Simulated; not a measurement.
**CsB3H8: Field gradients at the nuclei**

The cell is an entry of the Crystallography Open Database (COD), its atoms then relaxed with PBE in this cell.

```xyz
24
Lattice="8.8723 0.0000 0.0000 0.0000 4.3346 3.7149 0.0000 -4.3346 3.7149" Properties=species:S:1:pos:R:3 pbc="T T T"
Cs    2.2181    2.8074    3.6969
Cs    6.6542   -2.8074    3.6969
B     3.1175   -2.3999    3.7005
B     5.7548    2.3999    3.7005
B     1.3187   -2.3999    3.7005
B     7.5536    2.3999    3.7005
B     2.2181   -0.8718    3.6982
B     6.6542    0.8718    3.6982
H     0.7958   -1.2448    3.6994
H     8.0765    1.2448    3.6994
H     3.6404   -1.2448    3.6994
H     5.2319    1.2448    3.6994
H     0.9002   -2.8956    2.6753
H     7.9721    2.8956    2.6753
H     3.5360   -2.8956    2.6753
H     5.3363    2.8956    2.6753
H     0.9001   -2.8930    4.7270
H     7.9722    2.8930    4.7270
H     3.5360   -2.8930    4.7270
H     5.3363    2.8930    4.7270
H     2.2181   -0.2103    2.6855
H     6.6542    0.2103    2.6855
H     2.2181   -0.2068    4.7087
H     6.6542    0.2068    4.7087
```

Sites (sets of like atoms) are named by element and the number of their first atom in this list.

Method: Kohn–Sham DFT, PBE, plane waves and PAW, scalar-relativistic, 420 eV cutoff, Γ-centred 3×5×5 k-points, Fermi–Dirac smearing 0.05 eV.

C_Q = eQV_zz/h, which is 24.18 MHz for Q = 1 b and V_zz = 10²¹ V/m²; η = (V_xx − V_yy)/V_zz. ν_Q = 3|C_Q|/[2I(2I − 1)].

133Cs: I = 7/2, Q = -3.430 mb; ¹⁰B: I = 3, Q = 84.59 mb; 2H: I = 1, Q = 2.858 mb. Nuclear quadrupole moments: year-2017 set (Pyykkö).

| site | atoms (order as listed) | first shell | C_Q (MHz) | η | ν_Q (MHz) |
| --- | --- | --- | --- | --- | --- |
| Cs | 1, 2 | 18 H at 3.01–3.41 Å | -0.066 | 0.12 | 0.005 |
| B3 | 3, 4, 5, 6 | 3 H at 1.21–1.27 Å, 2 B at 1.77–1.80 Å | 1.98 | 0.72 | 0.198 |
| B7 | 7, 8 | 4 H at 1.21–1.47 Å, 2 B at 1.77 Å | 4.43 | 0.52 | 0.443 |
| H9 | 9, 10, 11, 12 | 2 B at 1.27–1.47 Å, angle 80° | 0.086 | 0.71 | 0.129 |
| H13 | 13, 14, 15, 16, 17, 18, … | 1 B at 1.21 Å | 0.128 | 0.04 | 0.192 |
| H21 | 21, 22, 23, 24 | 1 B at 1.21 Å | 0.128 | 0.01 | 0.192 |

At H13 and H21 V_zz points along its bond to B (within 1°) in each case. At H9 V_zz points along the shorter of its two bonds, to B (within 2°).

Without spin–orbit coupling (the program notes it for Cs) the gradients can shift by some per cent, and by up to a factor of two, as the program warns.

A run of the calculation behind this (24 atoms in its input) took 98 s on one thread of Intel Xeon 6975P-C (Granite Rapids). Command: `dft run input.yaml --threads 1 --pin off --max-ram 2560MiB --backend cpu --events-out ev --progress --plain --runs-dir out`. The host was shared with other jobs. The program was a development build.
